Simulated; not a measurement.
**Elastic constants of Sn₂Pt at 2 GPa (stress–strain coefficients): input and output**

Level of theory: DFT PBEsol, scalar-relativistic, plane waves, PAW.

Launched with:
```bash
dft run input.yaml --threads 1 --pin off --max-ram 3072MiB --backend cpu --events-out ev --progress --plain --runs-dir out
```

Input (bare energies are in eV):
```yaml
crystal:
  lattice:
    - [0.0, 3.2091916736, 3.2091916736]
    - [3.2091916736, 0.0, 3.2091916736]
    - [3.2091916736, 3.2091916736, 0.0]
  atoms:
    - { symbol: Sn, position: [0.25, 0.25, 0.25] }
    - { symbol: Sn, position: [0.75, 0.75, 0.75] }
    - { symbol: Pt, position: [0.0, 0.0, 0.0] }
basis:
  ecutwfc: 420
kpoints:
  mp_grid: { grid: [12, 12, 12] }
hamiltonian:
  xc: pbesol
scf:
  occupations: { method: fermi_dirac, width: 0.15 }
output:
  forces: true
  stress: true
  eigenvalues: true
elastic:
  mode: relaxed_ion
  amplitude: 0.005
  stencil: two_point
```

From the output:
```
--- Elastic constants: 2 strain directions × 2 members + reference (group order 48) ---
  dense FFT box of the reference and of every strained cell: 32×32×32
  strains applied: 11, 23; error gains: componentwise 1.00 (the most a stress slope's error grows in a printed constant), spectral 1.73 (1 for all six strains in a standard setting)
  C = ∂σ_k/∂η_j (tension-positive GPa; Voigt order 11 22 33 23 13 12):
       159.547     94.639     94.639      0.000     -0.000     -0.000
        94.639    159.547     94.639     -0.000     -0.000      0.000
        94.639     94.639    159.547     -0.000     -0.000     -0.000
         0.000     -0.000     -0.000     23.450     -0.000      0.000
         0.000      0.000     -0.000      0.000     23.450      0.000
        -0.000      0.000      0.000      0.000     -0.000     23.450
  reference stress σ⁰ (GPa):     -2.007     -2.007     -2.007     -0.000     -0.000     -0.000
  C* (energy form; C + prestress term) asymmetry max|C*_kj − C*_jk| = 2.842e-14 GPa — a small one proves nothing (zero by symmetry where the batch's group is 432, −43m or m−3m); a large one is finite-difference/SCF noise where every solve ...
  moduli (Voigt/Reuss/Hill, GPa): K = 116.28/116.28/116.28   G = 27.05/26.38/26.71   E = 74.44   ν = 0.393
  mechanically stable: yes (min eigenvalue of sym C = 23.45 GPa)
  strain η (Voigt 11):  stress-route row diagonal C_11 = 159.55 GPa, energy-path curvature d²(F+E_count+ΔE)/dδ²/Ω₀ = 159.54 GPa
         δ    σ_11 (GPa) F (eV) n_scf n_hpsi n_pw
    -5.000e-3      -2.8149      -24284.7994823       8   92531   1307   relax 0 steps, max|allowed force component| 9.71e-17 eV/Å
     5.000e-3      -1.2194      -24284.8077740       6   78890   1317   relax 0 steps, max|allowed force component| 1.09e-16 eV/Å
  strain η (Voigt 23):  stress-route row diagonal C_44 = 23.45 GPa, energy-path curvature d²(F+E_count+ΔE)/dδ²/Ω₀ = 24.46 GPa
         δ    σ_23 (GPa) F (eV) n_scf n_hpsi n_pw
    -5.000e-3      -0.1173      -24284.8043242       3   89917   1311   relax 3 steps, max|allowed force component| 1.42e-5 eV/Å
     5.000e-3       0.1173      -24284.8043242       3   90262   1311   relax 2 steps, max|allowed force component| 2.68e-8 eV/Å
```

Time: 3.3 min on 1 thread of Arm Neoverse V2, on a shared host, peak memory 0.69 GiB.

In a metal, frequencies and elastic constants depend on the k mesh and the smearing, soft modes and shear constants most. Spin–orbit coupling is left out, which can shift energies with elements as heavy as these.